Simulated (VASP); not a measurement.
NaMgF3 (Neighborite):

```xyz
5
Lattice="3.8760 0.0000 0.0000 0.0000 3.8760 0.0000 0.0000 0.0000 3.8760" Properties=species:S:1:pos:R:3 pbc="T T T"
Na    0.0000    0.0000    0.0000
Mg    1.9380    1.9380    1.9380
F     1.9380    1.9380    0.0000
F     0.0000    1.9380    1.9380
F     1.9380    0.0000    1.9380
```

Base run:

| Quantity | Value |
| --- | --- |
| Program | VASP 6.6.1 |
| Functional | BLYP |
| Potentials or basis | VASP PAW PBE potentials, release 64 (Na_pv, Mg, F) |
| Cutoff | 520 eV |
| k mesh | 5 × 5 × 5 |
| Occupations | gaussian, width 0.01 eV |
| Spin | no spin polarisation |

Its results: band gap on the k mesh 6.34 eV, indirect (least direct gap 6.73 eV); pressure 5.2 GPa.

Task: The run is repeated on the same cell with these changes: functional from BLYP to revPBE; further incar settings from ALGO = Normal; EDIFF = 1e-06; NBANDS = 23 to ALGO = Fast; EDIFF = 1e-06; NBANDS = 23. What comes out?

Result: Band gap on the k mesh 6.54 eV, indirect (least direct gap 6.92 eV); pressure 7.3 GPa.

Caveats: the PAW data sets were made with another functional, which shifts forces and pressure a little; an odd mesh through Γ misses points on the zone boundary, where band edges often lie; the cell was measured hot, at 1273 K.

Wall times with 5 atoms in the input: revPBE single point, 9.4 s; BLYP single point, 16 s. They ran on one MPI rank of Intel Xeon 6975P-C (Granite Rapids). Launch command: `mpirun -np 1 vasp_std > vasp.out`. The times give a sense of scale, and aren't a controlled comparison. The hosts were shared with other jobs.
